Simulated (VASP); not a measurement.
Crystal: NbB2.

```xyz
3
Lattice="3.0860 0.0000 0.0000 -1.5430 2.6726 0.0000 0.0000 0.0000 3.3060" Properties=species:S:1:pos:R:3 pbc="T T T"
Nb    0.0000    0.0000    0.0000
B     0.0000    1.7817    1.6530
B     1.5430    0.8909    1.6530
```

Base run:

| Property | Result |
| --- | --- |
| Program | VASP 6.6.1 |
| Functional | PBEsol |
| Potentials or basis | VASP PAW PBE potentials, release 64 (Nb_sv, B) |
| Cutoff | 400 eV |
| k mesh | 12 × 12 × 10 |
| Occupations | gaussian, width 0.1 eV |
| Spin | no spin polarisation |

Its results: band gap on the k mesh none (metal or under the smearing width); pressure 0.1 GPa.

**Question.** The run is repeated on the same cell with these changes: cutoff from 400 eV to 520 eV; k mesh from 12 × 12 × 10 to 3 × 3 × 4. What comes out?

**Answer.** Band gap on the k mesh none (metal or under the smearing width); pressure 3.7 GPa.

Caveats: some runs use coarse meshes; the PAW data sets were made with another functional, which shifts forces and pressure a little.

Timing: of two timed runs behind this (PBEsol single point; inputs of 3 atoms), the shorter needed 9.2 s of wall time and the longer 41 s, on one MPI rank of Intel Xeon Platinum 8488C (Sapphire Rapids). Launch command: `mpirun -np 1 vasp_std > vasp.out`. The hosts were shared with other jobs.
